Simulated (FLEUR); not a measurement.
## TaRu: equation of state with LDA

Crystal: TaRu.

```
Ta Ru
1.0
     3.05300    0.00000    0.00000
     0.00000    3.05300    0.00000
     0.00000    0.00000    3.38900
Ta Ru
1 1
Direct
  0.50000 0.50000 0.50000
  0.00000 0.00000 0.00000
```

* Program: FLEUR MaX-R8.1 (later development tree)
* Task: equation of state
* Functional: LDA
* Potentials or basis: all-electron
* Basis: FLAPW
* Kmax: 4.32 1/bohr
* k mesh: 9 × 9 × 8
* Occupations: fermi-dirac, width 0.05 eV
* Spin: no spin polarisation

```yaml
Equilibrium_volume: 15.18 Å³/atom
Bulk_modulus_at_fixed_shape_and_positions: 287 GPa
Pressure_derivative_of_the_bulk_modulus: "4.3 (rough: it moves with the points fitted)"
```

Energy against volume, from the lowest point:
```
volume (Å³/atom)  energy (meV/atom)
          14.846               6.63
          15.162               0.00
          15.794              20.97
          16.426              80.13
          16.742             121.56
```

Caveat: the cell was scaled at fixed shape and fractional positions, which overstates the stiffness of a crystal with free parameters, most of all of layers and chains. Spin-orbit coupling is left out, which matters for the levels of Ta.
